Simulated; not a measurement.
# Migration of O in ZrO2 (Cubic zirconia), part 2 of 3

Supercell of 24 sites with charge +2; relaxed ends, then a climbing-image band.

DFT PBE, scalar-relativistic, plane waves, PAW. The steps go on from the part before.

### 5 The log goes on: O after trading places with the vacancy, charge +2, atoms relaxed

The COD entry's cell or inner coordinates are ideal or old and differ from later refinements, so a difference from it is no clean test against experiment.

The log, continued:

```text
SCF iter   5: F=—  HF=-42049.007448 eV  |F-HF|=—  |Δ(HF+E_count)|=   1.62e-7  Δρ=8.24e-6  dr2=1.64e-7  ethr=5.43e-11  ⟨swp⟩=13.3  Hψ=2431  notcnv=0
SCF iter   6: F=-42049.007448 eV  HF=-42049.007448 eV  |F-HF|=4.47e-9  |Δ(HF+E_count)|=   8.57e-9  Δρ=2.41e-6  dr2=1.61e-8  ethr=5.43e-11  ⟨swp⟩=8.3  Hψ=1977  notcnv=0
SCF 6 converged in 6 iterations: F = -42049.007448 eV  dr2 = 1.61e-8
relax step   6: F+E_penalty+E_count = -42049.00744823 eV  Δ(F+E_penalty+E_count) = -6.140e-4 eV  max|allowed force component| = 1.300e-3 eV/Å  Δτ_max = 0.0028 Å  (6 SCF iters, accepted)
SCF converged after 6 iterations
Free energy (F): -42049.007448 eV
Harris-Foulkes:  -42049.007448 eV  (|F-HF|=4.47e-9)
Internal energy: -42049.007448 eV  (E = F + TS)
E sigma→0 (E₀):  -42049.007448 eV
Fermi energy:    13.167047 eV
--- Per-component energies (eV) ---
  E_band       = -640.540870
  E_kinetic    = 5273.715870
  E_local      = -9388.461869  (includes V_loc(G=0)·N_el)
  E_nonlocal   = 1315.324449
  E_hartree    = 3126.682330
  E_xc         = -2397.944534
  E_vxc        = -2936.824148  (∫ρ·V_xc dr)
  E_paw        = -25987.278856  (= ΣΔE_a)
  E_vpaw       = -1157.697775  (= ΣTr[D̂ρ^β])
  E_aug_tail   = 0.037204  (compensation charges beyond the density's cutoff)
  E_ewald      = -13991.082043
  E_smearing   = -0.000000  (= −TS)
  E_closure    = -0.000000  (closes the sum)
  E_deformation_potential = 41.915561  (in the stress; not in F)
  Σ components = -42049.007448   (vs F -42049.007448, Δ=0.00e0)
--- Forces (eV/Å), atoms counted from 1 ---
  atom   1  Zr     0.00130037    -0.00130037    -0.00130037
  atom   2  Zr    -0.00030611    -0.00030611    -0.00030611
  atom   3  Zr     0.00030611     0.00030611    -0.00030611
  atom   4  Zr     0.00030611    -0.00030611     0.00030611
  atom   5  Zr    -0.00130037     0.00130037    -0.00130037
  atom   6  Zr    -0.00130037    -0.00130037     0.00130037
  atom   7  Zr     0.00130037     0.00130037     0.00130037
  atom   8  Zr    -0.00030611     0.00030611     0.00030611
  atom   9  O     -0.00070293     0.00000000     0.00000000
  atom  10  O     -0.00115015     0.00000000     0.00000000
  atom  11  O     -0.00000000     0.00115015    -0.00000000
  atom  12  O     -0.00000000    -0.00000000     0.00115015
  atom  13  O     -0.00000000    -0.00000000    -0.00115015
  atom  14  O     -0.00000000    -0.00115015    -0.00000000
  atom  15  O      0.00115015     0.00000000     0.00000000
  atom  16  O     -0.00000000     0.00000000     0.00000000
  atom  17  O      0.00000000    -0.00000000     0.00000000
  atom  18  O      0.00000000     0.00070293    -0.00000000
  atom  19  O     -0.00000000    -0.00000000     0.00070293
  atom  20  O      0.00000000    -0.00000000    -0.00070293
  atom  21  O     -0.00000000    -0.00070293    -0.00000000
  atom  22  O      0.00070293     0.00000000     0.00000000
  atom  23  O     -0.00000000     0.00000000     0.00000000
  max |Σ_I F_I| component: 4.09e-17 eV/Å
--- Band table (eV) ---
  k-point 0: bands = ["-36.7799", "-36.7503", "-36.7503", "-36.7503", "-36.1993", "-36.1650", "-36.1650", "-36.1650", "-15.2711", "-15.0504", "-15.0504", "-15.0242", "-15.0242", "-15.0242", "-14.9329", "-14.6735", "-14.6735", "-14.6735", "-14.6683", "-14.6683", "-14.6683", "-14.4134", "-14.4134", "-14.4134", "-14.3254", "-14.3254", "-14.1708", "-14.1708", "-14.1708", "-14.1554", "-14.1554", "-14.1554", "-6.4404", "-5.8738", "-5.4742", "-5.4665", "-5.4665", "-5.4665", "-5.1136", "-5.1136", "-4.6112", "-4.3652", "-4.3652", "-4.2847", "-4.2847", "-4.2847", "-4.0330", "5.9594", "5.9594", "5.9594", "6.5602", "6.5602", "6.5602", "7.3297", "7.3297", "7.3297", "7.5921", "7.5921", "7.6127", "7.6127", "7.6127", "8.4392", "8.5660", "8.5660", "8.5660", "8.6440", "8.6440", "8.6440", "8.9361", "9.0120", "9.0120", "9.0120", "9.6148", "9.6148", "9.6148", "9.7078", "9.7078", "9.7078", "9.7794", "9.7794", "9.7794", "9.9786", "9.9786", "10.5031", "10.5031", "10.5031", "10.5431", "10.5431", "10.5431", "11.3504", "11.3504", "11.3504", "14.9836", "14.9836", "15.1567", "15.2700", "15.2700", "15.2700", "15.6577", "15.6577", "15.6577", "15.7940", "15.7940", "15.8156", "15.8156", "15.8156", "16.3834", "16.3834", "16.3834", "17.1650", "17.1650", "17.3286", "17.4748", "17.4748", "17.4748"]
  k-point 1: bands = ["-36.7738", "-36.7562", "-36.7502", "-36.7502", "-36.1939", "-36.1709", "-36.1651", "-36.1651", "-15.1715", "-14.9783", "-14.9783", "-14.9259", "-14.9259", "-14.9108", "-14.8565", "-14.7975", "-14.7624", "-14.7624", "-14.6641", "-14.6630", "-14.6630", "-14.4507", "-14.4099", "-14.4099", "-14.3607", "-14.3452", "-14.3452", "-14.2558", "-14.2558", "-14.1741", "-14.1741", "-14.1601", "-6.0772", "-5.7589", "-5.4723", "-5.2401", "-5.1180", "-5.1180", "-4.9717", "-4.9717", "-4.8646", "-4.6243", "-4.6243", "-4.4988", "-4.4988", "-4.4863", "-4.3396", "6.5390", "6.6921", "6.6921", "6.8835", "6.8835", "6.9845", "7.0379", "7.0379", "7.1535", "7.1535", "7.4522", "7.7015", "7.8698", "7.8698", "7.9454", "8.0374", "8.0910", "8.0910", "8.2023", "8.2023", "8.2587", "8.6538", "8.6538", "8.7462", "9.5279", "9.6700", "9.6700", "9.6981", "9.7665", "9.8031", "9.8031", "9.9842", "9.9982", "9.9982", "10.2303", "10.2303", "10.3030", "10.4610", "10.4610", "10.5470", "10.5598", "10.5598", "10.5603", "10.8441", "10.8441", "15.2339", "15.2339", "15.3302", "15.3595", "15.3595", "15.5188", "15.6794", "15.6794", "15.7903", "15.9183", "15.9183", "16.1260", "16.1260", "16.1496", "16.3714", "16.6031", "16.6031", "17.3974", "17.4607", "17.4607", "17.6565", "17.6565", "17.7372"]
  k-point 2: bands = ["-36.7706", "-36.7591", "-36.7503", "-36.7503", "-36.1911", "-36.1740", "-36.1650", "-36.1650", "-15.1109", "-14.9716", "-14.9018", "-14.8923", "-14.8912", "-14.8912", "-14.8285", "-14.8144", "-14.7844", "-14.7557", "-14.7557", "-14.6586", "-14.6586", "-14.5414", "-14.4467", "-14.3667", "-14.3667", "-14.3550", "-14.2828", "-14.2828", "-14.2726", "-14.2621", "-14.1759", "-14.1759", "-5.9936", "-5.5052", "-5.3189", "-5.1666", "-5.1172", "-5.1172", "-5.0526", "-4.9237", "-4.8220", "-4.6736", "-4.6271", "-4.6165", "-4.6165", "-4.5813", "-4.5370", "6.5957", "6.5957", "6.6060", "7.0977", "7.0977", "7.2255", "7.2255", "7.3240", "7.3240", "7.4091", "7.4229", "7.7140", "7.7140", "7.7794", "7.8049", "7.8884", "7.8884", "8.2404", "8.3048", "8.5153", "8.5153", "8.6004", "8.6909", "8.9127", "8.9471", "9.0113", "9.3219", "9.3787", "9.3787", "9.4372", "9.4929", "9.6446", "9.7414", "9.8610", "9.8610", "10.0629", "10.1545", "10.1545", "10.6284", "10.7177", "10.7177", "11.2614", "11.2614", "11.3498", "11.3498", "15.1015", "15.1912", "15.1912", "15.1992", "15.3050", "15.5089", "15.5096", "15.8310", "15.8310", "16.0123", "16.1765", "16.2441", "16.2838", "16.2838", "16.6045", "16.6045", "16.7403", "17.1959", "17.6198", "17.7229", "17.7672", "17.8951", "17.8951"]
--- Relaxed structure (6 steps of the walk, 6 accepted, 0 SCFs on fresh bases) ---
  F+E_penalty+E_count = -42049.00744823 eV   max|allowed force component| = 1.300e-3 eV/Å
  atoms:
    - { symbol: Zr, position: [0.48998246346949365, 0.0033391788435020997, 0.5033391788435022] }
    - { symbol: Zr, position: [0.5051980417608292, -0.01559412528248754, 0.005198041760829226] }
    - { symbol: Zr, position: [0.505198041760829, 0.5051980417608292, 0.4844058747175126] }
    - { symbol: Zr, position: [0.505198041760829, 0.5051980417608292, 0.005198041760829275] }
    - { symbol: Zr, position: [1.0033391788435022, 0.003339178843502044, 0.5033391788435022] }
    - { symbol: Zr, position: [1.0033391788435022, 0.0033391788435020277, -0.010017536530506261] }
    - { symbol: Zr, position: [1.0033391788435022, 0.48998246346949376, 0.5033391788435022] }
    - { symbol: Zr, position: [0.9844058747175126, 0.5051980417608293, 0.005198041760829164] }
    - { symbol: O, position: [0.14899863031041016, 0.1489986303104101, 1.1010013696895902] }
    - { symbol: O, position: [0.372770141407565, 0.3727701414075649, 0.3772298585924352] }
    - { symbol: O, position: [0.3727701414075648, 0.8772298585924351, 0.8727701414075649] }
    - { symbol: O, position: [0.3727701414075648, 0.8772298585924352, 0.37722985859243524] }
    - { symbol: O, position: [0.8772298585924351, 0.3727701414075649, 0.8727701414075649] }
    - { symbol: O, position: [0.8772298585924352, 0.37277014140756487, 0.37722985859243524] }
    - { symbol: O, position: [0.8772298585924352, 0.8772298585924351, 0.8727701414075649] }
    - { symbol: O, position: [0.875, 0.875, 0.375] }
    - { symbol: O, position: [0.125, 0.125, 0.625] }
    - { symbol: O, position: [0.14899863031041005, 0.60100136968959, 0.64899863031041] }
    - { symbol: O, position: [0.14899863031041005, 0.60100136968959, 0.10100136968958995] }
    - { symbol: O, position: [0.60100136968959, 0.1489986303104101, 0.64899863031041] }
    - { symbol: O, position: [0.60100136968959, 0.14899863031041005, 0.10100136968958995] }
    - { symbol: O, position: [0.60100136968959, 0.60100136968959, 0.64899863031041] }
    - { symbol: O, position: [0.625, 0.625, 0.125] }
```

It took 49 s on 4 threads of AMD EPYC (Zen 3), shared host; peak memory 0.8 GiB.

Step by step:

```csv
step,energy from step 1 (eV/cell),largest force component (eV/Å)
1,0.0000,2.2901
2,-1.6871,2.0074
3,-2.2708,0.4538
4,-2.4087,0.2809
5,-2.4914,0.0492
6,-2.4920,0.0013
```

Step 1 is the start.

The largest move, 0.25 Å, is shared by several atoms, O21 among them.

The maps below use the cell's axes, with the origin moved to put the defect at the centre.

Density in a lattice plane of the grid's cell (edges 7.23 and 7.23 Å, at 0.500 of the third edge), which holds O.

Values in e/Å³, 12 rows by 12 columns:
```
0.54 0.37 0.23 0.72 0.58 0.42 1.19 0.75 0.33 0.78 0.47 0.25
0.08 0.08 0.10 0.50 1.04 0.30 0.14 0.15 0.14 0.64 0.98 0.21
0.05 0.04 0.04 0.09 0.30 0.24 0.07 0.05 0.05 0.12 0.33 0.19
0.10 0.04 0.04 0.06 0.19 0.38 0.21 0.06 0.05 0.10 0.31 0.33
0.87 0.11 0.05 0.06 0.27 1.98 2.48 0.36 0.07 0.12 0.88 3.22
5.15 0.48 0.12 0.13 0.19 1.82 7.03 2.27 0.23 0.13 0.61 5.59
2.30 0.65 0.24 0.63 0.46 0.34 1.65 1.66 0.41 0.39 0.37 0.90
0.22 0.19 0.13 0.60 1.07 0.28 0.15 0.23 0.18 0.32 0.55 0.21
0.07 0.05 0.05 0.13 0.40 0.26 0.07 0.05 0.06 0.12 0.31 0.22
0.31 0.06 0.04 0.08 0.33 0.53 0.19 0.05 0.04 0.12 0.67 1.21
3.23 0.25 0.06 0.08 0.60 3.72 2.04 0.22 0.06 0.10 0.84 6.17
4.62 0.73 0.16 0.16 0.32 3.11 6.07 1.00 0.18 0.16 0.27 2.29
```
Columns run along the first of these edges and rows up along the second, over one cell in 12 and 12 even steps from the bottom left corner. Atoms in the plane (fractional): O at (0.50, 0.51), O at (0.95, 0.05), O at (0.95, 0.51).

ELF in the same plane.

Values, 12 rows by 12 columns:
```
0.70 0.57 0.08 0.37 0.26 0.35 0.79 0.71 0.11 0.38 0.24 0.23
0.07 0.11 0.04 0.25 0.48 0.14 0.15 0.25 0.05 0.32 0.46 0.09
0.02 0.04 0.03 0.03 0.12 0.09 0.02 0.04 0.03 0.04 0.14 0.07
0.13 0.04 0.05 0.05 0.23 0.43 0.30 0.05 0.03 0.12 0.40 0.37
0.75 0.18 0.03 0.05 0.50 0.81 0.80 0.54 0.05 0.18 0.78 0.79
0.67 0.63 0.05 0.05 0.19 0.80 0.38 0.80 0.22 0.06 0.63 0.59
0.80 0.73 0.08 0.32 0.23 0.31 0.80 0.81 0.31 0.26 0.20 0.68
0.38 0.35 0.05 0.30 0.49 0.13 0.19 0.42 0.17 0.20 0.41 0.10
0.04 0.04 0.03 0.04 0.15 0.09 0.02 0.04 0.04 0.05 0.14 0.10
0.52 0.05 0.04 0.08 0.40 0.51 0.26 0.04 0.04 0.19 0.72 0.78
0.78 0.46 0.03 0.08 0.70 0.77 0.79 0.37 0.03 0.11 0.76 0.53
0.71 0.74 0.06 0.05 0.30 0.79 0.55 0.73 0.07 0.05 0.29 0.82
```
Columns run along the first of these edges and rows up along the second, over one cell in 12 and 12 even steps from the bottom left corner. Atoms in the plane (fractional): O at (0.50, 0.51), O at (0.95, 0.05), O at (0.95, 0.51).

Both are smooth fields of the valence electrons: close to the nuclei they are not physical.

The highest ELF values outside the cores: 0.84 in the shell around O, 0.6 Å from O.

### 6 Nudged elastic band, a jump of 2.07 Å


The input, input.yaml:

```yaml
crystal:
  lattice:
    - [5.1157963599, -5.1157963599, 0.0]
    - [5.1157963599, 0.0, 5.1157963599]
    - [0.0, -5.1157963599, 5.1157963599]
  atoms:
    - { symbol: Zr, position: [0.4966608106, 0.0100175682, 0.4966608106] }
    - { symbol: Zr, position: [0.5155940876, -0.0051980292, -0.0051980292] }
    - { symbol: Zr, position: [0.4966608106, 0.4966608106, 0.4966608106] }
    - { symbol: Zr, position: [0.4966608106, 0.4966608106, 0.0100175682] }
    - { symbol: Zr, position: [0.9948019708, -0.0051980292, 0.5155940876] }
    - { symbol: Zr, position: [0.9948019708, -0.0051980292, -0.0051980292] }
    - { symbol: Zr, position: [1.0100175682, 0.4966608106, 0.4966608106] }
    - { symbol: Zr, position: [0.9948019708, 0.5155940876, -0.0051980292] }
    - { symbol: O, position: [0.3510013409, 0.3510013409, 0.8989986591] }
    - { symbol: O, position: [0.375, 0.375, 0.375] }
    - { symbol: O, position: [0.3510013409, 0.8989986591, 0.8989986591] }
    - { symbol: O, position: [0.3510013409, 0.8989986591, 0.3510013409] }
    - { symbol: O, position: [0.8989986591, 0.3510013409, 0.8989986591] }
    - { symbol: O, position: [0.8989986591, 0.3510013409, 0.3510013409] }
    - { symbol: O, position: [0.875, 0.875, 0.875] }
    - { symbol: O, position: [0.8989986591, 0.8989986591, 0.3510013409] }
    - { symbol: O, position: [0.1272298784, 0.1272298784, 0.6227701216] }
    - { symbol: O, position: [0.1272298784, 0.6227701216, 0.6227701216] }
    - { symbol: O, position: [0.1272298784, 0.6227701216, 0.1272298784] }
    - { symbol: O, position: [0.6227701216, 0.1272298784, 0.6227701216] }
    - { symbol: O, position: [0.6227701216, 0.1272298784, 0.1272298784] }
    - { symbol: O, position: [0.625, 0.625, 0.625] }
    - { symbol: O, position: [0.6227701216, 0.6227701216, 0.1272298784] }
total_charge: 2
basis:
  ecutwfc: 420
  xc_grid: 2
kpoints:
  mp_grid: { grid: [2, 2, 2], shift: [0.0, 0.0, 0.0] }
hamiltonian:
  xc: pbe
scf:
  occupations: { method: gaussian, width: 0.02 }
output:
  forces: true
neb:
  images: 5
  f_tol: 0.05
  max_iterations: 70
  order_check: false
  final_atoms:
    - { symbol: Zr, position: [0.4899824635, 0.0033391788, 0.5033391788] }
    - { symbol: Zr, position: [0.5051980418, -0.0155941253, 0.0051980418] }
    - { symbol: Zr, position: [0.5051980418, 0.5051980418, 0.4844058747] }
    - { symbol: Zr, position: [0.5051980418, 0.5051980418, 0.0051980418] }
    - { symbol: Zr, position: [1.0033391788, 0.0033391788, 0.5033391788] }
    - { symbol: Zr, position: [1.0033391788, 0.0033391788, -0.0100175365] }
    - { symbol: Zr, position: [1.0033391788, 0.4899824635, 0.5033391788] }
    - { symbol: Zr, position: [0.9844058747, 0.5051980418, 0.0051980418] }
    - { symbol: O, position: [0.1489986303, 0.1489986303, 1.1010013697] }
    - { symbol: O, position: [0.3727701414, 0.3727701414, 0.3772298586] }
    - { symbol: O, position: [0.3727701414, 0.8772298586, 0.8727701414] }
    - { symbol: O, position: [0.3727701414, 0.8772298586, 0.3772298586] }
    - { symbol: O, position: [0.8772298586, 0.3727701414, 0.8727701414] }
    - { symbol: O, position: [0.8772298586, 0.3727701414, 0.3772298586] }
    - { symbol: O, position: [0.8772298586, 0.8772298586, 0.8727701414] }
    - { symbol: O, position: [0.875, 0.875, 0.375] }
    - { symbol: O, position: [0.125, 0.125, 0.625] }
    - { symbol: O, position: [0.1489986303, 0.6010013697, 0.6489986303] }
    - { symbol: O, position: [0.1489986303, 0.6010013697, 0.1010013697] }
    - { symbol: O, position: [0.6010013697, 0.1489986303, 0.6489986303] }
    - { symbol: O, position: [0.6010013697, 0.1489986303, 0.1010013697] }
    - { symbol: O, position: [0.6010013697, 0.6010013697, 0.6489986303] }
    - { symbol: O, position: [0.625, 0.625, 0.125] }
```

On the command line:

```bash
dft run input.yaml --threads 4 --pin off --max-ram 10240MiB --backend cpu --events-out ev --progress --plain --runs-dir out
```

Standard output, shortened:

```text
Warning: neb: disabling space-group detection — the band's intermediate images generally break the endpoint symmetry, so no spatial operation reduces the k-mesh or symmetrises the density, except that a semilocal band can use its path's symmetry ahead of convergence; time reversal is [...]
Warning: RAYON_NUM_THREADS=4 ignored (pool sized by the plan → 4); use --threads N
[...]
[... 3 set-up lines as earlier in the session ...]
[...]
k-points: 8
[...]
SCF iter   1: F=—  HF=-42049.335849 eV  |F-HF|=—  |Δ(HF+E_count)|=         —  Δρ=2.23e-2  dr2=1.19e0  ethr=1.77e-3  ⟨swp⟩=5.0  Hψ=3447  notcnv=0  defer=3
[...]
NSCF: frozen V_eff on 8 k-points
NEB image 6
[...]
NSCF: frozen V_eff on 8 k-points
NEB end point (image 0): max|allowed force component| = 1.251e-3 eV/Å (the criterion of neb.relax_end_points is 1.000e-2)
NEB end point (image 6): max|allowed force component| = 1.250e-3 eV/Å (the criterion of neb.relax_end_points is 1.000e-2)
NEB image 1
[...]
NEB image 2
[...]
NEB image 3
[...]
NEB image 4
[...]
NEB image 5
[...]
SCF iter   7: F=—  HF=-42048.816208 eV  |F-HF|=—  |Δ(HF+E_count)|=   3.55e-4  Δρ=5.08e-5  dr2=6.16e-6  ethr=5.35e-8  ⟨swp⟩=2.0  Hψ=1374  notcnv=0  defer=135
```

### 7 More of the same log: climbing-image band for the jump of O by 2.07 Å

Output, continued, shortened:

```text
SCF iter   8: F=—  HF=-42048.816218 eV  |F-HF|=—  |Δ(HF+E_count)|=   9.88e-6  Δρ=3.76e-5  dr2=3.23e-6  ethr=3.35e-9  ⟨swp⟩=2.0  Hψ=1381  notcnv=0  defer=135
[...]
NEB iter   1: max|band force component| = 1.551e0 eV/Å  barrier→ = 0.6811 eV  barrier← = 0.6811 eV  Δτ_max = 0.0826 Å  (63 SCF iters)
[...]
NEB iter   7: max|band force component| = 1.309e0 eV/Å  barrier→ = 0.3872 eV  barrier← = 0.3872 eV  CI = image 3  Δτ_max = 0.0989 Å  (44 SCF iters)
NEB iter   8: max|band force component| = 7.708e-1 eV/Å  barrier→ = 0.3871 eV  barrier← = 0.3871 eV  CI = image 3  Δτ_max = 0.0973 Å  (41 SCF iters)
```

### 8 The output, continued: climbing-image band for the jump of O by 2.07 Å

The log, continued, shortened:

```text
NEB iter   9: max|band force component| = 4.980e-1 eV/Å  barrier→ = 0.3871 eV  barrier← = 0.3871 eV  CI = image 3  Δτ_max = 0.0678 Å  (40 SCF iters)
[...]
NEB iter  14: max|band force component| = 5.443e-2 eV/Å  barrier→ = 0.3871 eV  barrier← = 0.3871 eV  CI = image 3  Δτ_max = 0.0047 Å  (26 SCF iters)
[...]
    - { symbol: O, position: [0.13447222159316502, 0.6184877067013956, 0.11503160611165691] }
    - { symbol: O, position: [0.6184877128434213, 0.1344722147467502, 0.6320084632085753] }
    - { symbol: O, position: [0.6184877063743033, 0.13447222105674667, 0.11503160978356602] }
    - { symbol: O, position: [0.6066097588826737, 0.6066097619118458, 0.6433902409902028] }
    - { symbol: O, position: [0.6195362270129723, 0.619536225531996, 0.13046377122498298] }
```

Wall time 14 min (4 threads of AMD EPYC (Zen 3), shared host); peak memory 1.9 GiB.

[end of part 2 of 3]
